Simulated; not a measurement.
## TiB₂, settings compared

Run with:

```bash
dft run input.yaml --threads 1 --pin off --max-ram 2560MiB --backend cpu --events-out ev --progress --plain --runs-dir out
```

input.yaml:

```yaml
crystal:
  lattice:
    - [1.521963, 2.636112, 0.0]
    - [-1.521963, 2.636112, 0.0]
    - [0.0, 0.0, 3.244094]
  atoms:
    - { symbol: Ti, position: [0.0, 0.0, 0.0] }
    - { symbol: B, position: [0.3333, 0.3334, 0.5] }
    - { symbol: B, position: [0.6666, 0.6667, 0.5] }
  symmetry: { tolerance: 0.0003 }
kpoints:
  mp_grid: { grid: [7, 7, 6], shift: [0, 0, 0] }
magnetization:
  spin_polarized: false
scf:
  occupations: { method: fermi_dirac, width: 0.0451 }
hamiltonian:
  pseudopotentials: { kind: paw }
  xc: pbe
basis:
  ecutwfc: 420
output:
  forces: true
  stress: true
  eigenvalues: true
```

Origin of the cell: a database entry, scaled a little.

Output of this run (shortened):

```
Warning: the atoms were moved onto the symmetric positions of the space group found under crystal.symmetry.tolerance 3.0e-4 (fractional; no operation is sought that the atoms, as they stand i […]
Pseudopotentials: kind: paw
Pseudopotential: Ti, paw, valence charge 12, recommended cutoff 420 eV (normal), Ti.paw
Pseudopotential: B, paw, valence charge 3, recommended cutoff 420 eV (normal), B.paw
Functional definition: PBE
  exchange = pbe_x(kappa = kappa, mu = beta*pi^2/3)
  correlation = pbe_c(beta = beta)
Crystal: 3 atoms, lattice volume = 26.031 Å³
Basis set: ecut = 420 eV, 503 PW (Γ), exchange–correlation on 48×48×48 points (8 copies of the dense FFT grid, shifted against one another)
Bands: 13, of which v1, the nominal top of the filled ones, is band 9 counted from 1 (8 counted from 0)
Symmetry: 24 space group operations
Space group: P6/mmm (ITA 191), of the structure as read, at distance tolerance 8.9e-4 Å
[… 5 lines left out …]
Initial density: superposition of atomic densities (neutral atoms: chi_scale 0, normalization atom), corrected by the library's trained network
Functional: x = pbe(κ = 0.804, μ = 0.219515), c = pbe(β = 0.066725)
SCF iter   1: F=—  HF=-2814.687061 eV  Δρ=3.71e-3  dr2=2.46e-3
SCF iter   2: F=—  HF=-2814.686447 eV  Δρ=1.46e-3  dr2=2.62e-4
SCF iter   3: F=—  HF=-2814.686454 eV  Δρ=2.88e-4  dr2=8.45e-6
SCF iter   4: F=—  HF=-2814.686438 eV  Δρ=2.35e-5  dr2=6.71e-8
SCF iter   5: F=-2814.686438 eV  HF=-2814.686438 eV  Δρ=3.87e-6  dr2=1.26e-9
SCF iter   6: F=-2814.686438 eV  HF=-2814.686438 eV  Δρ=6.03e-7  dr2=3.11e-11
SCF 1 converged in 6 iterations: F = -2814.686438 eV  dr2 = 3.11e-11
SCF converged after 6 iterations
Free energy (F): -2814.686438 eV
Harris-Foulkes:  -2814.686438 eV  (|F-HF|=2.46e-11)
Internal energy: -2814.684556 eV  (E = F + TS)
E sigma→0 (E₀):  -2814.685497 eV
Entropy (-TS):   -0.001882 eV (-0.627 meV/atom)
Fermi energy:    14.845355 eV
--- Per-component energies (eV) ---
  E_band       = -97.808446
  E_kinetic    = 374.782638
  E_local      = -795.799471  (includes V_loc(G=0)·N_el)
  E_nonlocal   = 28.717350
  E_hartree    = 336.273276
  E_xc         = -164.726604
  E_vxc        = -202.306639  (∫ρ·V_xc dr)
  E_paw        = -1204.502451  (= ΣΔE_a)
  E_vpaw       = -175.748880  (= ΣTr[D̂ρ^β])
  E_aug_tail   = 0.000101  (compensation charges beyond the density's cutoff)
  E_ewald      = -1389.429397
  E_smearing   = -0.001882  (= −TS)
  Σ components = -2814.686438   (vs F -2814.686438, Δ=0.00e0)
--- Forces (eV/Å), atoms counted from 1 ---
  atom   1  Ti     0.000000    -0.000000    -0.000000
  atom   2  B     -0.000000     0.000000     0.000000
  atom   3  B     -0.000000    -0.000000    -0.000000
  max |Σ_I F_I| component: 1.48e-16 eV/Å
--- Stress (GPa, compression-positive) ---
       -3.009005      -0.000000       0.000000
       -0.000000      -3.009005      -0.000000
        0.000000      -0.000000      -4.115023
  P = ⅓ Tr σ = -3.3777 GPa (-33.777 kbar)
```

The same input was run again with these changes:

1. `kpoints.mp_grid.grid` [7, 7, 6] → [5, 5, 4]
2. `basis.xc_grid` default → 3
3. `hamiltonian.hubbard` default → { sites: [{ species: Ti, l: d, u_eff: 1.0 }], double_counting: fll }; `kpoints.mp_grid.grid` [7, 7, 6] → [6, 6, 5]; `scf.occupations.width` 0.0451 → 0.001
4. `magnetization` { spin_polarized: false } → { spin_polarized: true, initial_magnetization: 40 }; `scf.max_iter` default → 100; typed moments: none

```json
{"run": "base", "end": "converged", "SCF iterations": "6", "P (GPa)": "-3.38", "max force component (eV/Å)": "0.000", "gap on mesh (eV)": "none", "moment (μB)": "–", "ΔE(σ→0) (meV/atom)": "0"}
{"run": "1", "end": "converged", "SCF iterations": "6", "P (GPa)": "-3.20", "max force component (eV/Å)": "0.000", "gap on mesh (eV)": "none", "moment (μB)": "–", "ΔE(σ→0) (meV/atom)": "6.49"}
{"run": "2", "end": "converged", "SCF iterations": "6", "P (GPa)": "-3.38", "max force component (eV/Å)": "0.000", "gap on mesh (eV)": "none", "moment (μB)": "–", "ΔE(σ→0) (meV/atom)": "0.00"}
{"run": "3", "end": "converged", "SCF iterations": "9", "P (GPa)": "-2.32", "max force component (eV/Å)": "0.000", "gap on mesh (eV)": "–", "moment (μB)": "–", "ΔE(σ→0) (meV/atom)": "–"}
{"run": "4", "end": "converged", "SCF iterations": "10", "P (GPa)": "-3.38", "max force component (eV/Å)": "0.000", "gap on mesh (eV)": "none", "moment (μB)": "0.00", "ΔE(σ→0) (meV/atom)": "0.00"}
```

Energies are compared only where functional, datasets, charge and starting cell are the same.

Not properties of the system: run 1 (too coarse or loose: `kpoints.mp_grid.grid` = [5, 5, 4]), run 3 (too coarse or loose: `kpoints.mp_grid.grid` = [6, 6, 5]).

Caveats of the base run: no moments, though an odd count or open d shells may carry them; the k mesh is coarse if the cell is a metal.

Run 4: a starting moment was lost; typed moments were cut to what the open shells hold.

Time of the base run: 0.98 s on 1 thread of Arm Neoverse V1, with other jobs on the host, peak memory 0.27 GiB, from the program's own first density.
